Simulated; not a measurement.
## ZrO$_{2}$: two-dimensional strain map

Theory: DFT r2SCAN, scalar-relativistic, plane waves, PAW. The runs took a 500 eV cutoff, a Γ-centred 8×8×8 mesh and Gaussian smearing (0.05 eV). No spin polarisation. Energies are free energies at this smearing, counted from the undisturbed cell; pressure is positive in compression.

Zero of the scan (as given, not relaxed at this level; it stands at 3.0 GPa; this fluorite-type form isn't the usual structure):

```yaml
crystal:
  lattice:
    - [0.00000, 2.53500, 2.53500]
    - [2.53500, 0.00000, 2.53500]
    - [2.53500, 2.53500, 0.00000]
  atoms:
    - { symbol: Zr, position: [0.00000, 0.00000, 0.00000] }
    - { symbol: O, position: [0.25000, 0.25000, 0.25000] }
    - { symbol: O, position: [0.75000, 0.75000, 0.75000] }
```

The cell is strained by p along both x and y and by q along z, fractional coordinates fixed. Points are written (p, q).

p was sampled at -0.050, -0.025, 0.000, 0.025, 0.050 and q at -0.050, -0.025, 0.000, 0.025, 0.050.

Q: Where on the computed points is the energy highest, and how high?

A: At (-0.050, -0.050): 269.9 meV/atom.

Q: Away from (0, 0), which computed point is lowest?

A: (0.000, 0.025): 6.8 meV/atom.

The map, in meV/atom:

```
 p \ q  -0.050  -0.025  0.000  0.025  0.050
-0.050   269.9   195.2  151.8  136.5  146.7
-0.025   129.0    70.5   41.2   38.2   59.0
 0.000    63.3    17.9    0.0    6.8   35.8
 0.025    61.4    26.4   17.5   31.9   67.1
 0.050   113.3    86.6   84.6  104.7  144.4
```

Timing: 25 of the runs behind this (r2SCAN single point; inputs of 3 atoms) needed 5.7 to 15 s of wall time each (median 9.7 s), on one thread of Intel Xeon at 2.5 GHz (Skylake/Cascade Lake). Launch command: `dft run input.yaml --threads 1 --pin off --max-ram 2560MiB --backend cpu --events-out ev --progress --plain --runs-dir out`. The hosts were shared with other jobs. The program was a development build.
